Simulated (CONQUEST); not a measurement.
## Ir under changes of volume

One of the cells (14.059 Å³/atom); the others are scaled copies at fixed shape and fractional positions:

```
Ir
1.0
     2.70907    0.00000    0.00000
     0.00000    2.70907    0.00000
     0.00000    0.00000    3.83120
Ir
2
Cartesian
  0.0000 0.0000 0.0000
  1.3545 1.3545 1.9156
```

```yaml
Program: CONQUEST 1.3
Functional: PBE
Potentials_or_basis: PseudoDojo NC PBE, DZP, grid of 32 × 32 × 36 points
k_mesh: 10 × 10 × 7
Occupations: fermi-dirac, width 0.05 eV
Spin: no spin polarisation
```

```csv
volume (Å³/atom),energy over the lowest point (meV/atom),pressure (GPa)
13.215,213.17,50.9
13.496,134.62,38.9
13.778,76.37,27.9
14.059,?,?
14.340,11.20,10.2
14.621,0.00,2.8
```

Problem. What does the run at 14.059 Å³/atom give?

Solution. Energy over the lowest point 35.93 meV/atom; pressure 18.4 GPa.

Worked out: A Birch-Murnaghan fit of order 3 (a polynomial in V^(-2/3)) to the other rows has its minimum at 14.74 Å³/atom, just outside them, with B0 = V·E''(V) = 333 GPa and B' = 6.2. It gives 36.01 meV/atom at 14.059 Å³/atom, against the run's 35.93, and -dE/dV = 18.4 GPa, against 18.4.

Energies are extrapolated to zero smearing.

Caveats: the basis of atomic orbitals isn't converged, which shifts pressures, moduli and gaps; the run breaks the cell's symmetry a little.

Timing: 6 timed runs behind this (PBE equation of state) took 2.1 to 2.4 min of wall time each (median 2.4 min), on one thread of Intel Xeon Platinum 8259CL (Skylake/Cascade Lake). Launch command: `OMP_NUM_THREADS=1 Conquest`. The hosts were shared with other jobs, which can slow a run.
